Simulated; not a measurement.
**E(q) of FeNi (P4/mmm)**

```
Fe Ni
1.0
     2.53300    0.00000    0.00000
     0.00000    2.53300    0.00000
     0.00000    0.00000    3.58200
Fe Ni
1 1
Direct
  0.00000 0.00000 0.00000
  0.50000 0.50000 0.50000
```

The geometry is a structure as deposited in COD, held fixed and not relaxed.

Common settings: PBE, 12×12×12 k mesh, Fermi–Dirac smearing of 0.08 eV. PAW means the program on its default frozen-core files; LAPW is all-electron LAPW. Site moments are integrated in spheres about the atoms, whose radii differ between the methods. Start moments of the first PAW run (μB): Fe1 2.7, Ni2 0.7.

Flat spirals without spin–orbit coupling: moments start in the xy plane and turn about z by q·R from cell to cell, and their directions inside a cell are free. q runs from Γ to Z = (0.000, 0.000, 0.500) in reciprocal cell vectors. Energies count from each method's run at q = 0. Each q is a vector of the k mesh, and the mesh is shifted by q/2 where needed, so that both spin components are sampled on the same points as at q = 0. In the program a GGA is taken by the program's default for non-collinear spins.

```tsv
fraction of Γ–Z	q (1/Å)	ΔF PAW (meV/cell)	ΔF LAPW (meV/cell)	largest moment, PAW (μB)
0.000	0.000	0.0	0.0	2.70
0.167	0.146	+8.2	+8.2	2.69
0.333	0.292	+29.2	–	2.69
0.500	0.439	+60.6	–	2.67
0.667	0.585	+95.4	+95.7	?
0.833	0.731	?	–	2.63
1.000	0.877	+139.6	–	2.62
```

**Question.** Fill in "ΔF PAW (meV/cell)" for the row "0.833".

**Answer.** +125.8.

**Question.** Fill in "largest moment, PAW (μB)" for the row "0.667".

**Answer.** 2.65.

q = 0 is the lowest point of the line, so the state at q = 0 is stable against these spirals.

**Question.** The line ends at half a reciprocal vector. Fit ΔF(f) = A₁(1 − cos πf) + A₂(1 − cos 2πf) to the PAW points, leaving out f = 0.333. What does it give?

**Answer.** A₁ = +69.2 and A₂ = -4.8 meV/cell, with a worst miss of 1.3 meV. At f = 0.333 the fit gives +27.4 meV against the computed +29.2. In a Heisenberg model A₁ and A₂ sum the couplings to the first and second lattice planes normal to q.

**Question.** A further pair of PAW runs: spiral at 0.167 of the way from Γ to Z, locally collinear functional, against the same at q = 0. What is the energy difference?

**Answer.** +9.0 meV/cell, with a largest moment of 2.69 μB.

The runs typed with the search for lower states off end where their start leads. A run ended with its magnetisation residual over the threshold. The magnetic state is the one that this cell and start allow. It needn't be the compound's measured order, which may need a larger cell or be absent.

Run times: 12 timed runs behind this (inputs of 2 atoms) needed 44 s to 19 min of wall time each (median 59 s), on 2 threads of Arm Neoverse V1. Launch command: `dft run input.yaml --threads 2 --pin off --max-ram 5120MiB --backend cpu --events-out ev --progress --plain --runs-dir out`. The hosts were shared, and the program was a development build.
